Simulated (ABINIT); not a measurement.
# NaTiO2 (R-3m) in ABINIT: a series of runs

One crystal, NaTiO2, is run at these levels: PBE; tasks: single point.

Everything below comes from runs of ABINIT 10.8.3 (patched build). Logs are shortened: lines on timing, memory, paths and dates and some standing lists are left out, and cuts for length are marked. The log counts tension as positive stress, the text compression.

### Step 1. The structure

Symmetry: R-3m, No. 166, trigonal system. The conventional cell has a = 3.013 Å, b = 3.013 Å, c = 16.197 Å, α = 90.00°, β = 90.00°, γ = 120.00°. Ti (site symmetry -3m) is surrounded by 6 O at 2.07 Å. Na (site symmetry -3m) has 6 O at 2.35 Å as nearest neighbours. Around O (site symmetry 3m) lie 3 Ti at 2.07 Å and 3 Na at 2.35 Å.

The cell comes from a database or a generator and needn't be the stable form of this composition.

### Step 2. Single point, PBE

The input, run.abi:

```
pp_dirpath "./"
pseudos "Ti.upf, Na.upf, O.upf"

acell 3*1.0 Angstrom
rprim
     1.5065914500     0.8698309792     5.3990454898
    -1.5065914500     0.8698309792     5.3990454898
     0.0000000000    -1.7396619584     5.3990454898
ntypat 3
znucl 22 11 8
natom 4
typat 1 2 3 3
xred
     0.5000000000     0.5000000000     0.5000000000
     0.0000000000     0.0000000000     0.0000000000
     0.2361963900     0.2361963900     0.2361963900
     0.7638036100     0.7638036100     0.7638036100

ecut 1197.300995 eV

kptopt 1
ngkpt 10 10 10
nshiftk 1
shiftk 0.0 0.0 0.0

ixc 11

nband 21
occopt 3
tsmear 0.05 eV

nstep 100
tolvrs 1.0e-10

iomode 3
prtwf 0
prteig 0
prtebands 0
enunit 2
prtden 1
prtvha 1
prtvclmb 1
prtpot 1
prtelf 1
```

Potentials or basis: PseudoDojo NC SR PBE v0.4.1 standard.

On the command line:

```sh
$ abinit run.abi > log 2>&1
```

run.abo:

```text
.Version 10.8.3 of ABINIT
 Symmetries : space group R-3 m (#166); Bravais hR (rhombohedral)
================================================================================
 Values of the parameters that define the memory need of the present run
     intxc =       0    ionmov =       0      iscf =       7    lmnmax =       6
     lnmax =       6     mgfft =      64  mpssoang =       3    mqgrid =    3001
     natom =       4  nloc_mem =       1    nspden =       1   nspinor =       1
    nsppol =       1      nsym =      12    n1xccc =    2501    ntypat =       3
    occopt =       3   xclevel =       2
       mpw =        4033          nfft =      262144          nkpt =         116
================================================================================
================================================================================

--------------------------------------------------------------------------------
------------- Echo of variables that govern the present computation ------------
--------------------------------------------------------------------------------
 -outvars: echo values of preprocessed input variables --------
            acell      1.8897261259E+00  1.8897261259E+00  1.8897261259E+00 Bohr
              amu      4.78800000E+01  2.29897680E+01  1.59994000E+01
             ecut      4.40000000E+01 Hartree
           enunit           2
                       outvar_i_n : Printing only first  50 k-points.
              ixc          11
                       outvar_i_n : Printing only first  50 k-points.
         kptrlatt       10    0    0      0   10    0      0    0   10
          kptrlen      5.69409045E+01
            natom           4
            nband          21
            ngfft          64      64      64
             nkpt         116
            nstep         100
             nsym          12
           ntypat           3
                       prtocc : prtvol=0, do not print more k-points.
           occopt           3
        prtebands           0
           prteig           0
           prtelf           1
           prtpot           1
         prtvclmb           1
           prtvha           1
            prtwf           0
            rprim      1.5065914500E+00  8.6983097920E-01  5.3990454898E+00
                      -1.5065914500E+00  8.6983097920E-01  5.3990454898E+00
                       0.0000000000E+00 -1.7396619584E+00  5.3990454898E+00
          spgroup         166
           tolvrs      1.00000000E-10
           tsmear      1.83746611E-03 Hartree
            typat      1  2  3  3
                       outvars : Printing only first  50 k-points.
           xangst      3.3868318826E-17 -2.0930306587E-17  8.0985682347E+00
                       0.0000000000E+00  0.0000000000E+00  0.0000000000E+00
                       6.7407360879E-18 -1.1057543374E-17  3.8257051624E+00
                      -2.5763861356E-16  6.5767568264E-17  1.2371431307E+01
            xcart      6.4001846926E-17 -3.9552547180E-17  1.5304075976E+01
[... 164 lines left out ...]
    4      0.00000000000000     0.00000000000000    -0.00314814755874
 frms,max,avg= 1.2852259E-03 3.1481476E-03   0.000E+00  0.000E+00  0.000E+00 h/b

 cartesian forces (eV/Angstrom) at end:
    1     -0.00000000000000    -0.00000000000000    -0.00000000000000
    2     -0.00000000000000    -0.00000000000000    -0.00000000000000
    3     -0.00000000000000    -0.00000000000000     0.16188425630050
    4      0.00000000000000     0.00000000000000    -0.16188425630050
 frms,max,avg= 6.6088971E-02 1.6188426E-01   0.000E+00  0.000E+00  0.000E+00 e/A
 length scales=  1.889726125908  1.889726125908  1.889726125908 bohr
              =  1.000000000000  1.000000000000  1.000000000000 angstroms
 Fermi (or HOMO) energy (hartree) =   0.30674   Average Vxc (hartree)=  -0.41089
 Eigenvalues (hartree) for nkpt= 116  k points:
 kpt#   1, nband= 21, wtk=  0.00100, kpt=  0.0000  0.0000  0.0000 (reduced coord)
  -1.83915   -1.62844   -0.96727   -0.96094   -0.96094   -0.59985   -0.59486   -0.59486
  -0.44768   -0.40041    0.02334    0.08858    0.08858    0.15061    0.16693    0.16693
   0.31228    0.31228    0.33514    0.38107    0.41610
      occupation numbers for kpt#   1
   2.00000    2.00000    2.00000    2.00000    2.00000    2.00000    2.00000    2.00000
   2.00000    2.00000    2.00000    2.00000    2.00000    2.00000    2.00000    2.00000
   0.09326    0.09326    0.00000    0.00000    0.00000
 prteigrs : prtvol=0 or 1, do not print more k-points.

 Fermi (or HOMO) energy (eV) =   8.34679   Average Vxc (eV)= -11.18095
 Eigenvalues (   eV  ) for nkpt= 116  k points:
 kpt#   1, nband= 21, wtk=  0.00100, kpt=  0.0000  0.0000  0.0000 (reduced coord)
 -50.04591  -44.31221  -26.32085  -26.14857  -26.14857  -16.32265  -16.18699  -16.18699
 -12.18211  -10.89572    0.63508    2.41035    2.41035    4.09837    4.54251    4.54251
   8.49768    8.49768    9.11976   10.36934   11.32253
 prteigrs : prtvol=0 or 1, do not print more k-points.

--- !EnergyTerms
iteration_state     : {dtset: 1, }
comment             : Components of total free energy in Hartree
kinetic             :  7.35104054362455E+01
hartree             :  3.47103977242421E+01
xc                  : -2.40894149268000E+01
Ewald energy        : -9.54016420773594E+01
psp_core            :  4.19677850704498E+00
local_psp           : -1.11964399885867E+02
non_local_psp       : -1.93055063103732E+01
internal            : -1.38343381532867E+02
'-kT*entropy'       : -7.34858433805613E-04
total_energy        : -1.38344116391301E+02
total_energy_eV     : -3.76453518598263E+03
band_energy         : -1.65213369071590E+01
...

 Cartesian components of stress tensor (hartree/bohr^3)
  sigma(1 1)=  1.65912460E-05  sigma(3 2)=  0.00000000E+00
  sigma(2 2)=  1.65912466E-05  sigma(3 1)=  0.00000000E+00
  sigma(3 3)= -1.96225285E-04  sigma(2 1)=  0.00000000E+00

-Cartesian components of stress tensor (GPa)         [Pressure=  1.5990E+00 GPa]
- sigma(1 1)=  4.88131310E-01  sigma(3 2)=  0.00000000E+00
- sigma(2 2)=  4.88131326E-01  sigma(3 1)=  0.00000000E+00
- sigma(3 3)= -5.77314721E+00  sigma(2 1)=  0.00000000E+00

== END DATASET(S) ==============================================================
================================================================================

 -outvars: echo values of variables after computation  --------
            acell      1.8897261259E+00  1.8897261259E+00  1.8897261259E+00 Bohr
           etotal     -1.3834411639E+02
            fcart     -0.0000000000E+00 -0.0000000000E+00 -0.0000000000E+00
                      -0.0000000000E+00 -0.0000000000E+00 -0.0000000000E+00
                      -1.2580336568E-18 -8.3990483411E-19  3.1481475587E-03
                       1.2580336568E-18  8.3990483411E-19 -3.1481475587E-03
            rprim      1.5065914500E+00  8.6983097920E-01  5.3990454898E+00
                      -1.5065914500E+00  8.6983097920E-01  5.3990454898E+00
                       0.0000000000E+00 -1.7396619584E+00  5.3990454898E+00
           strten      1.6591246001E-05  1.6591246550E-05 -1.9622528524E-04
                       0.0000000000E+00  0.0000000000E+00  0.0000000000E+00
           xangst      3.3868318826E-17 -2.0930306587E-17  8.0985682347E+00
                       0.0000000000E+00  0.0000000000E+00  0.0000000000E+00
                       6.7407360879E-18 -1.1057543374E-17  3.8257051624E+00
                      -2.5763861356E-16  6.5767568264E-17  1.2371431307E+01
             xred      5.0000000000E-01  5.0000000000E-01  5.0000000000E-01
                       0.0000000000E+00  0.0000000000E+00  0.0000000000E+00
                       2.3619639000E-01  2.3619639000E-01  2.3619639000E-01
                       7.6380361000E-01  7.6380361000E-01  7.6380361000E-01
 Calculation completed.
```

It took 13 min on 1 thread of Arm Neoverse V2, shared host; peak memory 0.29 GiB.

What came out:

| Quantity | Value |
| --- | --- |
| Free energy | -3764.5352 eV |
| Pressure | 1.6 GPa |
| Largest force | 0.162 eV/Å |
| Band gap on the k mesh | none (metal or under the smearing width) |
| Valence electrons inside the program's atomic spheres | Ti 9.50; Na 8.00; O 6.25 |

Forces in eV/Å, atoms in the order of the input:
```
Ti   0.000  0.000  0.000
Na   0.000  0.000  0.000
O    0.000  0.000  0.162
O    0.000  0.000 -0.162
```

Caveat: an odd number of electrons without spin polarisation forces a metal; a magnetic or distorted state may lie lower; semilocal functionals often make such compounds metallic where correlation or magnetic order opens a gap, which also shifts bond lengths.

### Step 3. Single point, PBE

Changes to run.abi since step 2:

```diff
@@ -18,3 +18,3 @@
 
-ecut 1197.300995 eV
+ecut 1251.723767 eV
```

Potentials or basis: PseudoDojo NC SR PBE v0.4 stringent.

On the command line:

```sh
$ abinit run.abi > log 2>&1
```

It took 19 min on 1 thread of Arm Neoverse V2, shared host; peak memory 0.33 GiB.

Results (log left out):

- Free energy: -3766.9088 eV
- Pressure: 1.7 GPa
- Largest force: 0.170 eV/Å
- Band gap on the k mesh: none (metal or under the smearing width)
- Valence electrons inside the program's atomic spheres: Ti 9.50; Na 8.00; O 6.25

Forces in eV/Å, atoms in the order of the input:
```
Ti   0.000  0.000  0.000
Na   0.000  0.000  0.000
O    0.000  0.000  0.170
O    0.000  0.000 -0.170
```

Stress tensor (GPa, compression positive):
```
-0.38  0.00  0.00
 0.00 -0.38  0.00
 0.00  0.00  5.88
```

Levels at points of the mesh, in eV from the Fermi level:
```tsv
k point	band 14	band 15	band 16	band 17	band 18	band 19	band 20	band 21
(0.00, 0.00, 0.00)	-4.25	-3.80	-3.80	0.15	0.15	0.77	2.02	2.98
(0.50, 0.00, 0.00)	-5.71	-4.99	-4.59	-0.48	1.41	1.46	3.09	3.29
(0.50, 0.50, 0.00)	-5.59	-4.74	-4.60	-0.74	1.41	1.48	3.27	3.32
(0.50, 0.50, 0.50)	-5.47	-3.87	-3.87	0.16	0.16	0.82	3.02	3.05
```

Caveat: an odd number of electrons without spin polarisation forces a metal; a magnetic or distorted state may lie lower; semilocal functionals often make such compounds metallic where correlation or magnetic order opens a gap, which also shifts bond lengths.

### Step 4. Single point, PBE

Changes to run.abi since step 3:

```diff
@@ -18,3 +18,3 @@
 
-ecut 1251.723767 eV
+ecut 1197.300995 eV
```

Potentials or basis: PseudoDojo NC SR PBE v0.5 standard.

On the command line:

```sh
$ abinit run.abi > log 2>&1
```

Run time: 14 min. Hardware: 1 thread of Arm Neoverse V2, shared host; peak memory 0.29 GiB.

The run converged. Its results:

- Free energy: -3764.5352 eV
- Pressure: 1.6 GPa
- Largest force: 0.162 eV/Å
- Band gap on the k mesh: none (metal or under the smearing width)
- Valence electrons inside the program's atomic spheres: Ti 9.50; Na 8.00; O 6.25

Forces in eV/Å, atoms in the order of the input:
```
Ti   0.000  0.000  0.000
Na   0.000  0.000  0.000
O    0.000  0.000  0.162
O    0.000  0.000 -0.162
```

Stress tensor (GPa, compression positive):
```
-0.49  0.00  0.00
 0.00 -0.49  0.00
 0.00  0.00  5.77
```

Levels at points of the mesh, in eV from the Fermi level:
```tsv
k point	band 14	band 15	band 16	band 17	band 18	band 19	band 20	band 21
(0.00, 0.00, 0.00)	-4.25	-3.80	-3.80	0.15	0.15	0.77	2.02	2.98
(0.50, 0.00, 0.00)	-5.71	-4.99	-4.59	-0.48	1.41	1.46	3.09	3.29
(0.50, 0.50, 0.00)	-5.59	-4.75	-4.60	-0.74	1.41	1.48	3.27	3.31
(0.50, 0.50, 0.50)	-5.48	-3.87	-3.87	0.16	0.16	0.82	3.02	3.82
```

Caveat: an odd number of electrons without spin polarisation forces a metal; a magnetic or distorted state may lie lower; semilocal functionals often make such compounds metallic where correlation or magnetic order opens a gap, which also shifts bond lengths.

### Step 5. Summary

```csv
potentials or basis,cutoff (eV),gap on the mesh (eV),pressure (GPa),largest force (eV/Å)
PseudoDojo NC SR PBE v0.4.1 standard,1197,none,1.6,0.16
PseudoDojo NC SR PBE v0.4 stringent,1252,none,1.7,0.17
PseudoDojo NC SR PBE v0.5 standard,1197,none,1.6,0.16
```

Alike in all rows: task single point; level PBE; no spin polarisation; cell as given; k mesh 10 × 10 × 10; smearing fermi-dirac 0.05 eV.

Caveats: an odd number of electrons without spin polarisation forces a metal; a magnetic or distorted state may lie lower; semilocal functionals often make such compounds metallic where correlation or magnetic order opens a gap, which also shifts bond lengths.

Absolute energies hang on the potentials; compare differences alone.
